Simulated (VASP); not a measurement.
# HgSe (F-43m) in VASP: further runs, part 2 of 2

VASP 6.6.1. Earlier steps stand in the parts before.

## 4. Single point, HSE06, spin-orbit coupling, no magnetisation

File POSCAR:

```
HgSe
1.0
    0.0000000000      3.0390000000      3.0390000000
    3.0390000000      0.0000000000      3.0390000000
    3.0390000000      3.0390000000      0.0000000000
Hg Se
1 1
Direct
    0.0000000000      0.0000000000      0.0000000000
    0.7500000000      0.7500000000      0.7500000000
```

File INCAR.step1:

```
  PREC = Accurate
  ENCUT = 520
  EDIFF = 1E-5
  ISMEAR = -1
  SIGMA = 0.05
  LREAL = F
  LASPH = T
  NELM = 80
  ALGO = Normal
  ISIF = 2
  LWAVE = T
  LCHARG = F
  MAGMOM = 0 0 0 0 0 0
  LORBIT = 11
  LSORBIT = T
  GGA_COMPAT = F
  GGA = PE
```

File INCAR.step2:

```
  PREC = Accurate
  ENCUT = 520
  EDIFF = 1E-6
  ISMEAR = -1
  SIGMA = 0.05
  LREAL = F
  LASPH = T
  NELM = 80
  ALGO = Normal
  ISIF = 2
  LWAVE = F
  LCHARG = F
  MAGMOM = 0 0 0 0 0 0
  LORBIT = 11
  LSORBIT = T
  GGA_COMPAT = F
  GGA = PE
  LHFCALC = T
  HFSCREEN = 0.2
  PRECFOCK = Fast
  ISTART = 1
```

File KPOINTS:

```
Automatic mesh
0
Gamma
  4 4 4
```

Potentials or basis: VASP PAW PBE potentials, release 64 (Hg, Se).

The run is started by

```
$ cat potpaw_PBE.64/Hg/POTCAR potpaw_PBE.64/Se/POTCAR > POTCAR
$ cp INCAR.step1 INCAR
$ mpirun -np 1 vasp_ncl > vasp.out
$ cp INCAR.step2 INCAR
$ mpirun -np 1 vasp_ncl > vasp.out
```

OUTCAR:

```text
PREC = Accurate
   ENCUT = 520
   EDIFF = 1E-6
   ISMEAR = -1
   LREAL = F
   LASPH = T
   NELM = 80
   ISIF = 2
   LORBIT = 11
   LSORBIT = T
   GGA = PE
   LHFCALC = T
   HFSCREEN = 0.2
   PRECFOCK = Fast
   ISTART = 1

 ion  position               nearest neighbor table
   1  0.000  0.000  0.000-   2 2.63   2 2.63   2 2.63   2 2.63
   2  0.750  0.750  0.750-   1 2.63   1 2.63   1 2.63   1 2.63

  LATTYP: Found a face centered cubic cell.
 ALAT       =     6.0780000000

  Lattice vectors:

 A1 = (   0.0000000000,   3.0390000000,   3.0390000000)
 A2 = (   3.0390000000,   0.0000000000,   3.0390000000)
 A3 = (   3.0390000000,   3.0390000000,   0.0000000000)

Analysis of symmetry for initial positions (statically):
=====================================================================
 Subroutine PRICEL returns:
 Original cell was already a primitive cell.

 Routine SETGRP: Setting up the symmetry group for a
 face centered cubic supercell.

 Subroutine GETGRP returns: Found 24 space group operations
 (whereof 24 operations were pure point group operations)
 out of a pool of 48 trial point group operations.

The static configuration has the point symmetry T_d .

Analysis of symmetry for dynamics (positions and initial velocities):
=====================================================================
 Subroutine PRICEL returns:
 Original cell was already a primitive cell.

 Routine SETGRP: Setting up the symmetry group for a
 face centered cubic supercell.

[... 473 lines left out ...]
     3.039000000  0.000000000  3.039000000     0.164527805 -0.164527805  0.164527805
     3.039000000  3.039000000  0.000000000     0.164527805  0.164527805 -0.164527805

 POSITION                                       TOTAL-FORCE (eV/Angst)
 -----------------------------------------------------------------------------------
      0.00000      0.00000      0.00000         0.000000      0.000000      0.000000
      4.55850      4.55850      4.55850        -0.000000     -0.000000     -0.000000
 -----------------------------------------------------------------------------------
    total drift:                               -0.000005     -0.000004     -0.000001

  FREE ENERGIE OF THE ION-ELECTRON SYSTEM (eV)
  ---------------------------------------------------
  free  energy   TOTEN  =        -5.5096327171 eV

  energy  without entropy=       -5.5074183860  energy(sigma->0) =       -5.50852555

 Spin-Orbit-Coupling matrix elements

 Ion:    1  E_soc:     -0.5550228
 l=   1
     0.0000000    -0.0270629    -0.0270628
    -0.0270629     0.0000000    -0.0270629
    -0.0270628    -0.0270629     0.0000000
 l=   2
     0.0000000    -0.0131113     0.0000000    -0.0131109    -0.0523299
    -0.0131113     0.0000000    -0.0392474    -0.0131109    -0.0130824
     0.0000000    -0.0392474     0.0000000    -0.0392474     0.0000000
    -0.0131109    -0.0131109    -0.0392474     0.0000000    -0.0130825
    -0.0523299    -0.0130824     0.0000000    -0.0130825     0.0000000
 l=   3
     0.0000000     0.0000000     0.0000000     0.0000000     0.0000000     0.0000000     0.0000000
     0.0000000     0.0000000     0.0000000     0.0000000     0.0000000     0.0000000     0.0000000
     0.0000000     0.0000000     0.0000000     0.0000000     0.0000000     0.0000000     0.0000000
     0.0000000     0.0000000     0.0000000     0.0000000     0.0000000     0.0000000     0.0000000
     0.0000000     0.0000000     0.0000000     0.0000000     0.0000000     0.0000000     0.0000000
     0.0000000     0.0000000     0.0000000     0.0000000     0.0000000     0.0000000     0.0000000
     0.0000000     0.0000000     0.0000000     0.0000000     0.0000000     0.0000000     0.0000000

 Ion:    2  E_soc:     -0.0457745
 l=   1
     0.0000000    -0.0076060    -0.0076060
    -0.0076060     0.0000000    -0.0076055
    -0.0076060    -0.0076055     0.0000000
 l=   2
     0.0000000    -0.0000116     0.0000000    -0.0000116    -0.0000116
    -0.0000116     0.0000000    -0.0000087    -0.0000116    -0.0000029
     0.0000000    -0.0000087     0.0000000    -0.0000087     0.0000000
    -0.0000116    -0.0000116    -0.0000087     0.0000000    -0.0000029
    -0.0000116    -0.0000029     0.0000000    -0.0000029     0.0000000
 l=   3
     0.0000000     0.0000000     0.0000000     0.0000000     0.0000000     0.0000000     0.0000000
     0.0000000     0.0000000     0.0000000     0.0000000     0.0000000     0.0000000     0.0000000
     0.0000000     0.0000000     0.0000000     0.0000000     0.0000000     0.0000000     0.0000000
     0.0000000     0.0000000     0.0000000     0.0000000     0.0000000     0.0000000     0.0000000
     0.0000000     0.0000000     0.0000000     0.0000000     0.0000000     0.0000000     0.0000000
     0.0000000     0.0000000     0.0000000     0.0000000     0.0000000     0.0000000     0.0000000
     0.0000000     0.0000000     0.0000000     0.0000000     0.0000000     0.0000000     0.0000000

 total charge

# of ion       s       p       d       tot
------------------------------------------
    1        0.666   0.426   9.430  10.522
    2        1.466   2.378   0.034   3.877
--------------------------------------------------
tot          2.132   2.804   9.464  14.399

 magnetization (x)

# of ion       s       p       d       tot
------------------------------------------
    1        0.000  -0.000  -0.000  -0.000
    2       -0.000  -0.000   0.000  -0.000
--------------------------------------------------
tot         -0.000  -0.000  -0.000  -0.000

 magnetization (y)

# of ion       s       p       d       tot
------------------------------------------
    1        0.000   0.000  -0.000  -0.000
    2        0.000  -0.000   0.000  -0.000
--------------------------------------------------
tot          0.000  -0.000  -0.000  -0.000

 magnetization (z)

# of ion       s       p       d       tot
------------------------------------------
    1        0.000   0.000   0.000   0.000
    2       -0.000  -0.000  -0.000  -0.000
--------------------------------------------------
tot          0.000  -0.000  -0.000  -0.000
```

OUTCAR.step1:

```text
PREC = Accurate
   ENCUT = 520
   EDIFF = 1E-5
   ISMEAR = -1
   LREAL = F
   LASPH = T
   NELM = 80
   ISIF = 2
[... 580 lines left out ...]
tot          0.000  -0.000  -0.000  -0.000

 magnetization (y)

# of ion       s       p       d       tot
------------------------------------------
    1        0.000   0.000   0.000   0.000
    2       -0.000   0.000  -0.000  -0.000
--------------------------------------------------
tot         -0.000   0.000  -0.000   0.000

 magnetization (z)

# of ion       s       p       d       tot
------------------------------------------
    1        0.000   0.000  -0.000   0.000
    2       -0.000  -0.000   0.000  -0.000
--------------------------------------------------
tot          0.000   0.000  -0.000   0.000
```

It took 20 min on 1 thread of Intel Xeon Platinum 8259CL at 2.50GHz (Skylake/Cascade Lake), shared host; peak memory 0.41 GiB.

What came out:

```yaml
Free_energy: -5.5096 eV
Pressure: 3.0 GPa
Valence_electrons_inside_the_program's_atomic_spheres: Hg 10.52; Se 3.88
```

Caveat: the k mesh is coarse (spacing up to 0.45 Å⁻¹), so the values aren't converged, least of all with exact exchange; the PAW data sets were made with another functional, which shifts forces and pressure a little.

## 5. Single point, PBE

File INCAR:

```
PREC = Accurate
ENCUT = 520
EDIFF = 1E-7
ISMEAR = 0
SIGMA = 0.014
LREAL = False
LASPH = True
NELM = 60
ALGO = Fast
ISIF = 2
LWAVE = False
LCHARG = False
GGA = PE
```

File KPOINTS:

```
regular mesh
0
Gamma
  8 8 8
```

POSCAR is that of step 4.

Potentials or basis: VASP PAW PBE potentials, release 64 (Hg, Se).

The run is started by

```
$ cat potpaw_PBE.64/Hg/POTCAR potpaw_PBE.64/Se/POTCAR > POTCAR
$ mpirun -np 1 vasp_std > vasp.out
```

OUTCAR:

```text
PREC = Accurate
   ENCUT = 520
   EDIFF = 1E-7
   ISMEAR = 0
   LREAL = False
   LASPH = True
   NELM = 60
   ISIF = 2
   GGA = PE

 ion  position               nearest neighbor table
   1  0.000  0.000  0.000-   2 2.63   2 2.63   2 2.63   2 2.63
   2  0.750  0.750  0.750-   1 2.63   1 2.63   1 2.63   1 2.63

  LATTYP: Found a face centered cubic cell.
 ALAT       =     6.0780000000

  Lattice vectors:

 A1 = (   0.0000000000,   3.0390000000,   3.0390000000)
 A2 = (   3.0390000000,   0.0000000000,   3.0390000000)
 A3 = (   3.0390000000,   3.0390000000,   0.0000000000)

Analysis of symmetry for initial positions (statically):
=====================================================================
 Subroutine PRICEL returns:
 Original cell was already a primitive cell.

 Routine SETGRP: Setting up the symmetry group for a
 face centered cubic supercell.

 Subroutine GETGRP returns: Found 24 space group operations
 (whereof 24 operations were pure point group operations)
 out of a pool of 48 trial point group operations.

The static configuration has the point symmetry T_d .

Analysis of symmetry for dynamics (positions and initial velocities):
=====================================================================
 Subroutine PRICEL returns:
 Original cell was already a primitive cell.

 Routine SETGRP: Setting up the symmetry group for a
 face centered cubic supercell.

 Subroutine GETGRP returns: Found 24 space group operations
 (whereof 24 operations were pure point group operations)
 out of a pool of 48 trial point group operations.

The dynamic configuration has the point symmetry T_d .

 Subroutine INISYM returns: Found 24 space group operations
 (whereof 24 operations are pure point group operations),
 and found     1 'primitive' translations

----------------------------------------------------------------------------------------

                                     Primitive cell

  volume of cell :      56.1335

  direct lattice vectors                    reciprocal lattice vectors
     0.000000000  3.039000000  3.039000000    -0.164527805  0.164527805  0.164527805
     3.039000000  0.000000000  3.039000000     0.164527805 -0.164527805  0.164527805
     3.039000000  3.039000000  0.000000000     0.164527805  0.164527805 -0.164527805

  length of vectors
     4.297795016  4.297795016  4.297795016     0.284970518  0.284970518  0.284970518

  position of ions in fractional coordinates (direct lattice)
     0.000000000  0.000000000  0.000000000
     0.750000000  0.750000000  0.750000000

  ion indices of the primitive-cell ions
   primitive index   ion index
                 1           1
                 2           2

----------------------------------------------------------------------------------------

 KPOINTS: regular mesh

Automatic generation of k-mesh.
 Grid dimensions read from file:
 generate k-points for:    8    8    8

 Generating k-lattice:

  Cartesian coordinates                     Fractional coordinates (reciprocal lattice)
    -0.020565976  0.020565976  0.020565976     0.125000000  0.000000000  0.000000000
     0.020565976 -0.020565976  0.020565976     0.000000000  0.125000000  0.000000000
     0.020565976  0.020565976 -0.020565976     0.000000000  0.000000000  0.125000000

  Length of vectors
     0.035621315  0.035621315  0.035621315

  Shift w.r.t. Gamma in fractional coordinates (k-lattice)
     0.000000000  0.000000000  0.000000000

 Subroutine IBZKPT returns following result:
 ===========================================

 Found     29 irreducible k-points:

 Following reciprocal coordinates:
            Coordinates               Weight
  0.000000  0.000000  0.000000      1.000000
  0.125000  0.000000  0.000000      8.000000
  0.250000  0.000000  0.000000      8.000000
  0.375000  0.000000  0.000000      8.000000
  0.500000  0.000000  0.000000      4.000000
  0.125000  0.125000  0.000000      6.000000
[... 16 lines left out ...]
  0.500000  0.250000  0.125000     48.000000
 -0.375000  0.250000  0.125000     24.000000
 [... further k-points ...]
   k-points           NKPTS =     29   k-points in BZ     NKDIM =     29   number of bands    NBANDS=     13
   number of dos      NEDOS =    301   number of ions     NIONS =      2
   total plane-waves  NPLWV =  32768
   dimension x,y,z NGX =    32 NGY =   32 NGZ =   32
   dimension x,y,z NGXF=    64 NGYF=   64 NGZF=   64
   ions per type =               1   1
   NGX,Y,Z   is equivalent  to a cutoff of  12.38, 12.38, 12.38 a.u.
   NGXF,Y,Z  is equivalent  to a cutoff of  24.76, 24.76, 24.76 a.u.
 SYSTEM =  unknown system
   PREC   = accura    normal or accurate (medium, high low for compatibility)
   ISTART =      0    job   : 0-new  1-cont  2-samecut
   ICHARG =      2    charge: 1-file 2-atom 10-const
   ISPIN  =      1    spin polarized calculation?
   LNONCOLLINEAR =      F non collinear calculations
   LSORBIT =      F    spin-orbit coupling
   LASPH  =      T    aspherical Exc in radial PAW
   ENCUT  =  520.0 eV  38.22 Ry    6.18 a.u.   7.99  7.99  7.99*2*pi/ulx,y,z
   NELM   =     60;   NELMIN=  2; NELMDL= -5     # of ELM steps
   EDIFF  = 0.1E-06   stopping-criterion for ELM
   LREAL  =      F    real-space projection
   EDIFFG = 0.1E-05   stopping-criterion for IOM
   NSW    =      0    number of steps for IOM
   IBRION =     -1    ionic relax: 0-MD 1-quasi-New 2-CG
   NFREE  =      0    steps in history (QN), initial steepest desc. (CG)
   ISIF   =      2    stress and relaxation
   ISYM   =      2    0-nonsym 1-usesym 2-fastsym
   POTIM  = 0.5000    time-step for ionic-motion
   TEBEG  =    0.0;   TEEND  =   0.0 temperature during run
   PSTRESS=    0.0 pullay stress
   NELECT =      18.0000    total number of electrons
   NUPDOWN=      -1.0000    fix difference up-down
   EMIN   =  10.00;   EMAX   =-10.00  energy-range for DOS
   EFERMI =   0.00;   METHOD = LEGACY
   ISMEAR =     0;   SIGMA  =   0.01  broadening in eV -4-tet -1-fermi 0-gaus
   EFERMI_NEDOS =   21; number of points for ismear=-14 and -15
   IALGO  =     68    algorithm
   IMIX   =      4    mixing-type and parameters
     AMIX     =   0.40;   BMIX     =  1.00
     AMIX_MAG =   1.60;   BMIX_MAG =  1.00
  volume/ion in A,a.u.               =      28.07       189.40
  Fermi-wavevector in a.u.,A,eV,Ry     =   1.120534  2.117502 17.083421  1.255596
  Thomas-Fermi vector in A             =   2.257181
   LORBIT       =      0    0 simple, 1 ext, 2 COOP (PROOUT), +10 PAW based schemes
   GGA     = PE    functional components
   LHFCALC =     F    Hartree Fock is set to
   AEXX    =    0.0000 exact exchange contribution
   IVDW    =     0    specifies the selected vdW correction
   LEPSILON=     F    determine dielectric tensor
   LRPA    =     F    only Hartree local field effects (RPA)
 non-spin polarized calculation
 RMM-DIIS sequential band-by-band and
 Gauss-broadening in eV      SIGMA  =   0.01
  energy-cutoff  :      520.00
  volume of cell :       56.13
 maximum number of plane-waves:      1540
   NGX = 15   NGY = 15   NGZ = 15

 number of electron      18.0000004 magnetization

 Free energy of the ion-electron system (eV)
  ---------------------------------------------------
  ext. energy  EPLUGINS =         0.00000000
  ---------------------------------------------------
  free energy    TOTEN  =        -4.00846665 eV

  energy without entropy =       -4.00842447  energy(sigma->0) =       -4.00844556

 E-fermi :   1.7744     XC(G=0):  -9.0577

 val. band max:        1.7701349513   @ k =   0.0000   0.0000   0.0000
 cond. band min:       2.3905734495   @ k =   0.1250   0.0000   0.0000
 fundamental gap:      0.6204384981
 Fermi energy:         1.7743989001

 k-point     1 :       0.0000    0.0000    0.0000
  band No.  band energies     occupation
      1     -11.7117      2.00000
      2      -5.4161      2.00000
      3      -5.4161      2.00000
      4      -5.4161      2.00000
      5      -4.6683      2.00000
      6      -4.6683      2.00000
      7       0.8348      2.00000
      8       1.7701      1.33333
      9       1.7701      1.33333
     10       1.7701      1.33333
     11       7.2575      0.00000
     12       7.2575      0.00000
     13       7.2575      0.00000
[... 353 lines left out ...]
 k-point    24 :      -0.3750    0.2500    0.1250
  band No.  band energies     occupation
      1     -11.1523      2.00000
      2      -5.1932      2.00000
      3      -5.1355      2.00000
      4      -4.7214      2.00000
      5      -4.6489      2.00000
      6      -4.2756      2.00000
      7      -3.5113      2.00000
      8      -0.6032      2.00000
      9       0.2604      2.00000
     10       4.4366      0.00000
     11       7.0645      0.00000
     12       8.0960      0.00000
     13       9.5586      0.00000

 [... further k-points ...]
[... 5 lines left out ...]
  --------------------------------------------------------------------------------------
  -------------------------------------------------------------------------------------
  Total        1.7584458      1.7584458      1.7584458     -0.0000000      0.0000000     -0.0000000
  in kB       50.1900314     50.1900314     50.1900314     -0.0000000      0.0000000     -0.0000000
  external PRESSURE =      50.1900314 kB  Pullay stress =       0.0000000 kB

 VOLUME and BASIS-vectors are now :
 -----------------------------------------------------------------------------
  energy-cutoff  :      520.00
  volume of cell :       56.13
      direct lattice vectors                 reciprocal lattice vectors
     0.000000000  3.039000000  3.039000000    -0.164527805  0.164527805  0.164527805
     3.039000000  0.000000000  3.039000000     0.164527805 -0.164527805  0.164527805
     3.039000000  3.039000000  0.000000000     0.164527805  0.164527805 -0.164527805

 POSITION                                       TOTAL-FORCE (eV/Angst)
 -----------------------------------------------------------------------------------
      0.00000      0.00000      0.00000         0.000000      0.000000      0.000000
      4.55850      4.55850      4.55850        -0.000000     -0.000000     -0.000000
 -----------------------------------------------------------------------------------
    total drift:                                0.000000      0.000000      0.000000

  FREE ENERGIE OF THE ION-ELECTRON SYSTEM (eV)
  ---------------------------------------------------
  free  energy   TOTEN  =        -4.0084666522 eV

  energy  without entropy=       -4.0084244711  energy(sigma->0) =       -4.00844556
```

Wall time 8.7 s (1 thread of Intel Xeon Platinum 8559C (Emerald Rapids), shared host); peak memory 0.18 GiB.

What came out:

```yaml
Free_energy: -4.0085 eV
Pressure: 5.0 GPa
Band_gap_on_the_k_mesh: none (metal or under the smearing width)
```

Spin-orbit coupling is left out, which matters for the levels of Hg.

## 6. The runs side by side

| task | level | spin | cell | k mesh | cutoff (eV) | smearing | grid for exact exchange (PRECFOCK) | screening parameter | mesh quality | gap on the mesh (eV) | pressure (GPa) |
| --- | --- | --- | --- | --- | --- | --- | --- | --- | --- | --- | --- |
| single point | PBE | off | as given | 8 × 8 × 8 | 520 | gaussian 0.017 eV | - | - | not flagged | none | 5.0 |
| relaxation of cell and atoms | HSE06 | off | relaxed | 4 × 4 × 4 | 600 | fermi-dirac 0.05 eV | Fast | 0.2 1/A | coarse | none | 0.0 |
| single point | HSE06 | SOC, no magnetisation | as given | 4 × 4 × 4 | 520 | fermi-dirac 0.05 eV | Fast | 0.2 1/A | coarse | - | 3.0 |
| single point | PBE | off | as given | 8 × 8 × 8 | 520 | gaussian 0.014 eV | - | - | not flagged | none | 5.0 |

Alike in all rows: potentials or basis VASP PAW PBE potentials, release 64 (Hg, Se).

Caveats: some runs use coarse meshes; the PAW data sets were made with another functional, which shifts forces and pressure a little (some runs).

Absolute energies hang on the potentials; compare differences alone.
